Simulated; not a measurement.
## SbS: distorted cells

Theory: DFT PBE, scalar-relativistic, plane waves, PAW.

Settings: cutoff 420 eV, Γ-centred mesh 12×8×4 on the computed 4-atom cell, Gaussian smearing of 0.10 eV; no spin polarisation.

Reference cell:

```
CELL_PARAMETERS angstrom
3.86944 0.00000 0.00000
0.05082 5.00763 0.00000
0.37269 1.09611 10.29758
ATOMIC_POSITIONS crystal
Sb 0.26907 0.80763 0.42131
Sb 0.73093 0.19237 0.57869
S 0.76149 0.42451 0.36166
S 0.23851 0.57549 0.63834
```

Each variant moves atoms of this cell by the vectors given, if any (Å), and then applies a symmetric strain (tensor components, Cartesian axes). The reference cell isn't relaxed at this level. Energies are per atom at zero smearing, counted from the reference cell. Pressure is positive in compression.

1. strain (xx yy zz yz xz xy, %) -4.55 -3.32 -2.34 -1.71 2.00 -0.65; moves: Sb1 (0.088, 0.057, 0.289); Sb2 (-0.088, -0.057, -0.289); S3 (-0.089, -0.098, 0.114); S4 (0.089, 0.098, -0.114)
2. strain (xx yy zz yz xz xy, %) -0.30 1.09 -2.61 -0.61 -1.11 0.24; moves: Sb1 (0.009, 0.019, -0.066); Sb2 (0.076, 0.006, 0.083); S3 (-0.041, -0.106, 0.011); S4 (-0.045, 0.082, -0.029)
3. strain (xx yy zz yz xz xy, %) 2.31 -0.37 2.95 -1.08 0.35 -0.95; moves: Sb1 (-0.015, 0.021, 0.321); Sb2 (0.015, -0.021, -0.321); S3 (-0.003, -0.086, -0.119); S4 (0.003, 0.086, 0.119)
4. no strain; moves: S4 (-0.041, 0.016, 0.008)

The reference cell has pressure -0.08 GPa, largest force 0.105 eV/Å and gap none (metal).

```tsv
result	ΔE (meV/atom)	P (GPa)	largest force (eV/Å)
A	14.2	-0.40	0.52
B	0.5	-0.17	0.18
C	964.0	17.62	10.75
D	114.5	2.01	1.78
```

(1) Which variant gave which result?

Spin-orbit coupling is left out, which matters for the bands of heavy elements. Each cell of SbS holds layers, and where no dispersion correction was added their binding is poorly described.

## Answers

(1) A is 2, B is 4, C is 1, D is 3.

Cost: 5 timed runs behind this (PBE single point; inputs of 4 atoms) took 1.8 to 2.9 min of wall time each (median 2.8 min), on one thread (processor not recorded). Launch command: `dft run input.yaml --threads 1 --pin off --max-ram 1331MiB --backend cpu --events-out ev --progress --plain --runs-dir out`. The program was a development build.
